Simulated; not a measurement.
**InSe: the effect of functional**

The system is InSe.

```xyz
4
Lattice="5.9031 -2.0817 0.0000 5.9031 2.0817 0.0000 -1.7459 0.0000 4.8341" Properties=species:S:1:pos:R:3 pbc="T T T"
In   10.4045    0.0000    0.2264
In   -0.3442    0.0000    4.6077
Se    6.6351    0.0000    3.2338
Se    3.4252    0.0000    1.6003
```

The cell comes from a database or a generator and needn't be the stable form of this composition.

The cell isn't the ideal one: volume scaled by 1.04.

Alike in all runs:

* Program: an electronic-structure code
* Task: single point
* Potentials or basis: all-electron LAPW, scalar-relativistic
* Cutoff: 232 eV (chosen from the basis error)
* Basis error allowed: 0.002 eV/atom
* k mesh: 7 × 7 × 6
* Occupations: fermi-dirac, width 0.05 eV
* Spin: no spin polarisation

| functional | gap on the mesh (eV) | pressure (GPa) | largest force (eV/Å) |
| --- | --- | --- | --- |
| LDA | 0.93 | -4.4 | 0.36 |
| PBEsol | ? | ? | ? |
| r2SCAN | 1.43 | -2.0 | 0.29 |

Q: What does the run with functional PBEsol give?

A: gap on the mesh 1.01 eV; pressure -2.8 GPa; largest force 0.21 eV/Å.

Caveats: spin-orbit coupling is left out, which moves the levels of the heavy elements; an odd mesh through Γ misses points on the zone boundary, where band edges often lie.

Wall time of the runs with 4 atoms in the input: LDA single point, 60 s; PBEsol single point, 67 s; r2SCAN single point, 67 s. They ran on 2 threads of Arm Neoverse V1. The times give a sense of scale, and aren't a controlled comparison. The hosts were shared, and the program was a development build.
